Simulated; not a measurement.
# InSe (R3m): a single-point run

Wanted: a converged single-point run for InSe (R3m), and a check of what comes out. The structure is shown as the input types it.

A COD entry behind a cell of this session may itself be a prediction, so a difference from it is no test against experiment.

Method: DFT r2SCAN, scalar-relativistic, plane waves, PAW.

1 further run of the same task is left out (it didn't finish). Runs told in other sessions of the task aren't counted.

## (1) Starting point

It takes space group R3m (No. 160, trigonal). The conventional cell has a = 4.044 Å, b = 4.044 Å, c = 26.105 Å, α = 90.00°, β = 90.00°, γ = 120.00°. Around In (site symmetry 3m) lie 3 Se at 2.65 Å and 1 In at 2.80 Å. Se (site symmetry 3m) is surrounded by 3 In at 2.65 Å.

Coordinates:

```
In Se
1.0
     2.02184    1.16731    8.70165
    -2.02184    1.16731    8.70165
     0.00000   -2.33462    8.70165
In Se
2 2
Direct
  0.00249 0.00249 0.00249
  0.10969 0.10969 0.10969
  0.62094 0.62094 0.62094
  0.82458 0.82458 0.82458
```

## (2) Running it

Contents of input.yaml:

```yaml
crystal:
  lattice:
    - [2.021839426272, 1.167309537016, 8.7016546862]
    - [-2.021839426272, 1.167309537016, 8.7016546862]
    - [0.0, -2.334619074033, 8.7016546862]
  atoms:
    - { symbol: In, position: [0.0024918767, 0.0024918767, 0.0024918767] }
    - { symbol: In, position: [0.1096888656, 0.1096888656, 0.1096888656] }
    - { symbol: Se, position: [0.6209374285, 0.6209374285, 0.6209374285] }
    - { symbol: Se, position: [0.8245818291, 0.8245818291, 0.8245818291] }
basis:
  ecutwfc: 500
  ecutrho_ratio: 4
kpoints:
  mp_grid: { grid: [10, 10, 10] }
hamiltonian:
  xc: r2scan
scf:
  occupations: { method: gaussian, width: 2.0 }
  max_iter: 80
output:
  forces: true
  stress: true
```

Run with:

```console
$ dft run input.yaml --threads 4 --pin off --max-ram 7168MiB --backend cpu --events-out ev --progress --plain --runs-dir out
```

Output:

```text
Warning: RAYON_NUM_THREADS=4 ignored (pool sized by the plan → 4); use --threads N
basis.fft_grid_basis auto: the FFT boxes are laid along the combinations [[1, 0, -1], [0, 1, -1], [0, 0, 1]] of the cell's own vectors, 4.044, 4.044 and 9.009 Å long. The dense box has 30×30×72 points. Along the cell's own vectors, as sized, it would have 72×72×72, 5.76 times as many. Of the 6 symmetry operations that the crystal satisfies within crystal.symmetry.tolerance (time reversal apart; of a slab, those that keep its plane) the dense box along the cell's own vectors carries 6, and the one as laid loses 4 of those. basis.fft_grid_basis: typed keeps the cell's own vectors: state it where this run's energies or levels are differenced outside the engine with another run's, or held beside a run that keeps those vectors.
band count auto-derived: 45 (N_el = 58.0; filled up to band 29; 33 by the electrons, moments and atoms)
Engine: dft, aarch64-unknown-linux-gnu
Pseudopotentials: kind: paw
Pseudopotential: In, paw, valence charge 13, recommended cutoff 500 eV (meta_gga), In.paw
Pseudopotential: Se, paw, valence charge 16, recommended cutoff 500 eV (meta_gga), Se.paw
Functional definition: r2SCAN
  parameter k0 = 0.174
  parameter k1 = 0.065
  parameter a1 = 4.9479
  exchange = r2scan_x(k0 = k0, k1 = k1, a1 = a1)
  correlation = r2scan_c
Crystal: 4 atoms, lattice volume = 123.221 Å³
Basis set: ecut = 500 eV, 3199 PW (Γ), FFT grids on a1−a3, a2−a3, a3, exchange–correlation on 120×120×288 points (64 copies of the dense FFT grid, shifted against one another)
Bands: 45, of which v1, the nominal top of the filled ones, is band 29 counted from 1 (28 counted from 0)
Symmetry: 6 space group operations
Space group: R3m (ITA 160), of the structure as read, at distance tolerance 5.0e-5 Å
k-points: 116 of 1000 (time reversal used)
Non-local potential: In, projectors of the file, l = 0: 2, l = 1: 2, l = 2: 2, l = 3: 2
Non-local potential: Se, projectors of the file, l = 0: 2, l = 1: 2, l = 2: 3, l = 3: 1
PAW form: soft (Blöchl's): semilocal exchange-correlation on the pseudo side does not see the compensation charge
PAW frozen core: In, regenerated for the run's functional (the file was generated under x = pbe(κ = 0.804, μ = 0.2195149727645171), c = pbe(β = 0.06672455060314922))
PAW frozen core: Se, regenerated for the run's functional (the file was generated under x = pbe(κ = 0.804, μ = 0.2195149727645171), c = pbe(β = 0.06672455060314922))
PAW one-centre angular grid: In, 590 points (default); XC on 289 of its mesh's 2783 points in the sphere
PAW one-centre angular grid: Se, 590 points (default); XC on 160 Gauss nodes
Initial density: superposition of atomic densities (neutral atoms: chi_scale 0, normalization atom), corrected by the library's trained network
Initial wavefunctions: pseudopotential atomic-orbital guess
Functional: x = r2scan, c = r2scan; τ floored in thin density (d = 2e-4 eV/Å³)
SCF iter   1: F=—  HF=-22183.159616 eV  |F-HF|=—  |Δ(HF+E_count)|=         —  Δρ=5.51e-3  dr2=2.98e-2  dr2_τ=1.25e-2  ethr=1.77e-3  ⟨swp⟩=9.1  Hψ=24554  notcnv=0
preconditioner: auto → LDOS  [metal: Δε(μ)=0.919 eV  Ē_g=18.443 eV  σ=2.000 eV  W_gap=0.25  n_scr=30 (ndim 8)  ℏωp=20.6 eV  f_vac=0.129  D(μ)=1.05/eV (n_scr^D=2)  β→1.0]
SCF iter   2: F=—  HF=-22183.181624 eV  |F-HF|=—  |Δ(HF+E_count)|=   2.20e-2  Δρ=4.38e-3  dr2=2.20e-2  dr2_τ=1.79e-4  ethr=5.14e-5  ⟨swp⟩=2.0  Hψ=9753  notcnv=0
SCF iter   3: F=—  HF=-22183.170457 eV  |F-HF|=—  |Δ(HF+E_count)|=   1.12e-2  Δρ=4.79e-4  dr2=3.54e-4  dr2_τ=5.63e-6  ethr=3.79e-5  ⟨swp⟩=2.5  Hψ=9060  notcnv=0
SCF iter   4: F=—  HF=-22183.170592 eV  |F-HF|=—  |Δ(HF+E_count)|=   1.35e-4  Δρ=1.53e-4  dr2=5.01e-5  dr2_τ=3.53e-6  ethr=6.10e-7  ⟨swp⟩=2.0  Hψ=7724  notcnv=0
SCF iter   5: F=—  HF=-22183.170586 eV  |F-HF|=—  |Δ(HF+E_count)|=   5.69e-6  Δρ=5.43e-5  dr2=5.16e-6  dr2_τ=3.57e-7  ethr=8.64e-8  ⟨swp⟩=2.0  Hψ=7392  notcnv=0
SCF iter   6: F=—  HF=-22183.170586 eV  |F-HF|=—  |Δ(HF+E_count)|=   2.65e-7  Δρ=1.38e-5  dr2=3.62e-7  dr2_τ=4.01e-8  ethr=8.90e-9  ⟨swp⟩=2.0  Hψ=7419  notcnv=0
SCF iter   7: F=-22183.170586 eV  HF=-22183.170586 eV  |F-HF|=3.59e-9  |Δ(HF+E_count)|=   1.06e-7  Δρ=2.54e-6  dr2=1.68e-8  dr2_τ=4.34e-10  ethr=2.12e-10  ⟨swp⟩=4.0  Hψ=14664  notcnv=0
SCF 1 converged in 7 iterations: F = -22183.170586 eV  dr2 = 1.68e-8
SCF converged after 7 iterations
Free energy (F): -22183.170586 eV
Harris-Foulkes:  -22183.170586 eV  (|F-HF|=3.59e-9)
Internal energy: -22181.076617 eV  (E = F + TS)
E sigma→0 (E₀):  -22182.123601 eV
Entropy (-TS):   -2.093970 eV (-523.492 meV/atom)
Fermi energy:    6.878335 eV
--- Per-component energies (eV) ---
  E_band       = -991.942773
  E_kinetic    = 722.621203
  E_local      = -8178.529027  (includes V_loc(G=0)·N_el)
  E_nonlocal   = -454.880341
  E_hartree    = 3764.371149
  E_xc         = -597.550443
  E_vxc        = -423.726017  (∫ρ·V_xc dr)
  E_paw        = -12218.709487  (= ΣΔE_a)
  E_vpaw       = -211.528092  (= ΣTr[D̂ρ^β])
  E_aug_tail   = -0.000400  (compensation charges beyond the density's cutoff)
  E_vtau       = 25.352943  (kinetic-family band-sum trace: ∫τ·v_τ [+ j·A + Jᵃ·Aᵃ] dr)
  E_ewald      = -5216.800822
  E_core_change = -1.598449  (= ΣΔE_core)
  E_smearing   = -2.093970  (= −TS)
  E_closure    = -0.000000  (closes the sum)
  Σ components = -22183.170586   (vs F -22183.170586, Δ=0.00e0)
--- Forces (eV/Å), atoms counted from 1 ---
  atom   1  In     0.00000000     0.00000000    -0.00132436
  atom   2  In     0.00000000    -0.00000000     0.00244476
  atom   3  Se     0.00000000     0.00000000    -0.27083980
  atom   4  Se     0.00000000    -0.00000000     0.26971550
  max |Σ_I F_I| component: 3.89e-6 eV/Å
--- Stress (GPa, compression-positive) ---
        1.866200       0.000000       0.000000
        0.000000       1.866200       0.000000
        0.000000       0.000000       1.590294
  P = ⅓ Tr σ = 1.7742 GPa (17.742 kbar)
```

Wall time 27 s (4 threads of Arm Neoverse V2, shared host); peak memory 1 GiB.

## (3) Can this be trusted?

The program finished normally. That alone doesn't make the input a sound one.

In the input, scf.occupations.width is 2.0. The width is far wider than usual, so occupations near the Fermi level are blurred and the entropy term grows.

The test: set scf.occupations.width to 0.05.

## (4) A check with that setting changed

Other changes include scf.max_iter, kpoints.band_path, scf.n_extra_bands, output requests.

Contents of input.yaml:

```yaml
crystal:
  lattice:
    - [2.0218394263, 1.167309537, 8.7016546862]
    - [-2.0218394263, 1.167309537, 8.7016546862]
    - [0.0, -2.334619074, 8.7016546862]
  atoms:
    - { symbol: In, position: [0.0024918767, 0.0024918767, 0.0024918767] }
    - { symbol: In, position: [0.1096888656, 0.1096888656, 0.1096888656] }
    - { symbol: Se, position: [0.6209374285, 0.6209374285, 0.6209374285] }
    - { symbol: Se, position: [0.8245818291, 0.8245818291, 0.8245818291] }
basis:
  ecutwfc: 500
  ecutrho_ratio: 4
kpoints:
  mp_grid: { grid: [10, 10, 10] }
  band_path:
    path:
      - [[0.0, 0.0, 0.0], [-0.5, -0.5, -0.5], [-0.5, -0.17866379, -0.82133621]]
      - [[-0.17866379, 0.17866379, -0.5], [0.0, 0.0, -0.5], [0.0, 0.0, 0.0], [0.0, 0.33933189, -0.33933189]]
      - [[-0.33933189, 0.0, -0.66066811], [-0.5, 0.0, -0.5], [0.0, 0.0, 0.0]]
    npoints: 14
hamiltonian:
  xc: r2scan
scf:
  occupations: { method: gaussian, width: 0.05 }
  n_extra_bands: 17
output:
  forces: true
  stress: true
  eigenvalues: true
  populations: true
  dos: { projected: true, de: 0.02, nscf_kmesh: { grid: [15, 15, 15] } }
  bader: true
  write_density: true
  write_potential: true
  elf: true
  volumetric_format: npy
```

Run with:

```console
$ dft run input.yaml --threads 4 --pin off --max-ram 7168MiB --backend cpu --events-out ev --progress --plain --runs-dir out
```

The main lines of its log:

```text
[...]
Basis set: ecut = 500 eV, 3199 PW (Γ), FFT grids on a1−a2, a2, −a2+a3, exchange–correlation on 120×288×120 points (64 copies of the dense FFT grid, shifted against one another)
[...]
k-points: 116 of 1000 (time reversal used)
[...]
SCF iter   1: F=—  HF=-22182.605867 eV  |F-HF|=—  |Δ(HF+E_count)|=         —  Δρ=5.95e-3  dr2=3.77e-2  dr2_τ=1.49e-2  ethr=1.77e-3  ⟨swp⟩=6.0  Hψ=23390  notcnv=0  defer=745
preconditioner: auto → Resta (q_TF=auto, 2.406 Å⁻¹)  ε∞=2.2  [insulator: Δε(μ)=0.919 eV  Ē_g=18.781 eV  σ=0.050 eV  W_gap=1.00  n_scr=30 (ndim 8)  ℏωp=20.6 eV  f_vac=0.129  D(μ)=0.00/eV (n_scr^D=0)  ε∞_Penn≈2.2]
SCF iter   2: F=—  HF=-22182.615980 eV  |F-HF|=—  |Δ(HF+E_count)|=   1.01e-2  Δρ=2.20e-3  dr2=4.15e-3  dr2_τ=2.93e-4  ethr=6.49e-5  ⟨swp⟩=2.0  Hψ=9172  notcnv=0  defer=1308
[...]
SCF iter   6: F=—  HF=-22182.616517 eV  |F-HF|=—  |Δ(HF+E_count)|=   3.50e-6  Δρ=1.48e-5  dr2=3.32e-7  dr2_τ=1.17e-8  ethr=6.93e-9  ⟨swp⟩=2.4  Hψ=7196  notcnv=0  defer=1308
SCF iter   7: F=-22182.616518 eV  HF=-22182.616518 eV  |F-HF|=1.45e-8  |Δ(HF+E_count)|=   2.06e-7  Δρ=3.92e-6  dr2=2.85e-8  dr2_τ=2.07e-9  ethr=1.72e-10  ⟨swp⟩=16.8  Hψ=48114  notcnv=0
[...]
SCF converged after 7 iterations
Free energy (F): -22182.616518 eV
[...]
E sigma→0 (E₀):  -22182.616518 eV
Fermi energy:    6.753042 eV
[...]
  P = ⅓ Tr σ = -0.0070 GPa (-0.070 kbar)
[...]
```

It took 2.2 min on 4 threads of Arm Neoverse V2, shared host; peak memory 1.8 GiB.

The maps below are laid out on this run's own conventional cell (a, b, c = 4.044, 4.044, 26.105 Å).

Density in a lattice plane of the grid's cell (edges 4.04 and 26.10 Å, at 0.000 of the third edge), which holds In and Se.

Ten even steps from '0' (0.01 e/Å³) to '9' (12.89 e/Å³):
```
000000
000000
100000
200000
000000
000000
000000
400000
000000
000000
000000
000000
000000
000000
000000
000000
000000
710001
000000
910001
```
Columns run along the first of these edges and rows up along the second, over one cell in 6 and 20 even steps from the bottom left corner. Atoms in the plane (fractional): In at (0.00, 0.00), In at (0.00, 0.11), Se at (0.00, 0.62), Se at (0.00, 0.82).

ELF in the same plane.

Values, 12 rows by 6 columns:
```
0.01 0.04 0.35 0.61 0.35 0.04
0.27 0.77 0.60 0.06 0.60 0.77
0.13 0.12 0.24 0.30 0.24 0.12
0.64 0.60 0.24 0.20 0.24 0.60
0.88 0.82 0.35 0.01 0.35 0.82
0.01 0.11 0.61 0.76 0.61 0.11
0.02 0.07 0.24 0.25 0.24 0.07
0.02 0.10 0.23 0.21 0.23 0.10
0.01 0.04 0.35 0.54 0.35 0.04
0.12 0.19 0.61 0.70 0.61 0.19
0.18 0.27 0.23 0.06 0.23 0.27
0.00 0.18 0.23 0.36 0.23 0.18
```
Columns run along the first of these edges and rows up along the second, over one cell in 6 and 12 even steps from the bottom left corner. Atoms in the plane (fractional): In at (0.00, 0.00), In at (0.00, 0.11), Se at (0.00, 0.62), Se at (0.00, 0.82).

Both are smooth fields of the valence electrons: close to the nuclei they are not physical.

The highest ELF values outside the cores: 0.88 beside Se, off the lines to its neighbours, 1.0 Å from Se; 0.81 on the Se–In line, 0.9 Å from Se; 0.63 between the atoms, 1.5 Å from In.

```
       run     ending          energy change  pressure (GPa)  gap (eV)  force (eV/Å)  cycles     time
 first try  converged  +123.2 meV/atom (σ→0)             1.8      0.96          0.27       7     27 s
second try  converged                      0             0.0      0.93          0.00       7  2.2 min
```

## (5) Summary of results

```
                           quantity                    value
                          first try  converged, 7 SCF cycles
                 fault in the input    smearing far too wide
                         second try  converged, 7 SCF cycles
energy (zero set by the potentials)           -22182.6165 eV
                           pressure                -0.01 GPa
                    gap on the mesh                  0.93 eV
                      largest force               0.000 eV/Å
```

In words: Both runs converge, but the first lies +123.2 meV/atom from the second (σ→0 energies, a poor extrapolation at such a width); in the second, the pressure goes from 1.8 to 0.0 GPa, the gap on the mesh goes from 0.96 to 0.93 eV, the largest force goes from 0.27 to 0.00 eV/Å. The second, on usual settings, is the one to trust of the two, though its own convergence isn't tested here.

These are semilocal Kohn-Sham gaps, which aren't the measured quantity. Such gaps usually fall short of the measured ones. Spin-orbit coupling is left out, though the cell holds In; it can move the gap.
